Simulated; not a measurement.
MnIr:

```
CELL_PARAMETERS angstrom
2.72590 0.00000 0.00000
0.00000 2.72590 0.00000
0.00000 0.00000 3.64300
ATOMIC_POSITIONS crystal
Ir 0.00000 0.00000 0.00000
Mn 0.50000 0.50000 0.50000
```

Alike in all runs: program unnamed; functional PBEsol; potentials or basis built-in PAW; cutoff 420 eV (not typed: the program's choice for these potentials); k mesh 10 × 10 × 7; occupations fermi-dirac, width 0.05 eV.

The same cell was started in several ways:

```tsv
start	free energy over the lowest (meV/atom)	net moment (μB)	site or absolute moments (μB)	gap
collinear spin, antiferromagnetic start of up to 4 μB	0.0	-1.56	Ir +0.13; Mn -1.69	none (metal or under the smearing width)
collinear spin, random start of up to 1.9 μB	0.0	1.56	Ir -0.13; Mn +1.69	none (metal or under the smearing width)
collinear spin, ferrimagnetic start of up to 2 μB	0.0	-1.56	Ir +0.13; Mn -1.69	none (metal or under the smearing width)
collinear spin, ferromagnetic start of up to 5.5 μB	0.0	1.56	Ir -0.13; Mn +1.69	none (metal or under the smearing width)
no spin polarisation	63.5	-	-	none (metal or under the smearing width)
collinear spin, ferromagnetic start of up to 4 μB	0.0	1.56	Ir -0.13; Mn +1.69	none (metal or under the smearing width)
```

Allowing spin polarisation gains 63 meV/atom. A still lower state may exist.

Caveats: the cell is far from rest, so the order of the states can change on relaxing; the starting moments weren't kept (some runs); the moment fell far below its start of 5.5 μB, so a state of higher moment may lie lower in energy (some runs).

Time and hardware: 6 timed runs behind this (PBEsol single point; inputs of 2 atoms) needed 2.7 to 12 s of wall time each (median 10 s), on 2 threads of AMD EPYC 7R43 (Zen 3). Launch command: `dft run input.yaml --threads 2 --pin off --max-ram 5632MiB --backend cpu --events-out ev --progress --plain --runs-dir out`. The hosts were shared with other jobs. The program was a development build.
